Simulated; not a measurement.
NaCNO: what symmetry allows forces and stress to be

```xyz
4
Lattice="4.3952 -4.7443 0.0000 4.3952 4.7443 0.0000 -4.0968 0.0000 4.4049" Properties=species:S:1:pos:R:3 pbc="T T T"
Na    6.5996    0.0000    1.8928
C     0.0546    0.0000    0.0402
N    -0.0455    0.0000    1.2333
O     4.9009    0.0000    3.2207
```

The calculation used an electronic-structure code, DFT PBE, scalar-relativistic, plane waves, PAW.

Plane waves to 420 eV, a k mesh through Γ of 4×4×6 on the computed 4-atom cell and Gaussian smearing (0.02 eV); no spin polarisation.

This distorted cell has space group Cm, with 2 operations.

Task: Without a calculation: in which directions can each atom feel a force?

Result: A force must be left unchanged by every operation that keeps its atom in place, so it lies in the space that those operations leave fixed. Atoms that the group maps onto each other feel forces of one size.
```tsv
atom	site symmetry	operations at the site	equivalent to atom	allowed force (Cartesian)
Na1	m	2	1	in the plane normal to (0.00, 1.00, 0.00)
C2	m	2	2	in the plane normal to (0.00, 1.00, 0.00)
N3	m	2	3	in the plane normal to (0.00, 1.00, 0.00)
O4	m	2	4	in the plane normal to (0.00, 1.00, 0.00)
```

That leaves 8 independent force components of 12, tied by 2 conditions that the forces sum to zero, so 6 remain. A relaxation in this cell that keeps the symmetry moves the atoms in these directions alone.

Task: And the stress tensor?

Result: It must be invariant under the point group, which leaves 4 independent components: yz, xy vanish.

Task: Do the computed values obey this?

Result: Yes. Forces (eV/Å):
```
Na1  0.084  0.000  0.013
C2   0.301  0.000 -0.372
N3  -0.257  0.000 -0.271
O4  -0.129  0.000  0.629
```

Stress (GPa, compression positive, xx yy zz yz xz xy): 0.06 -0.14 -0.60 0.00 -0.33 0.00. The program imposes the same operations on density, forces and stress, so this confirms the analysis and is no independent test of the calculation.

The cell holds chains, and where no dispersion correction was added their binding is poorly described.

Timing: the PBE single point behind this (4 atoms in its input) took 4.3 s (wall time) on one thread (processor not recorded). The program was a development build.
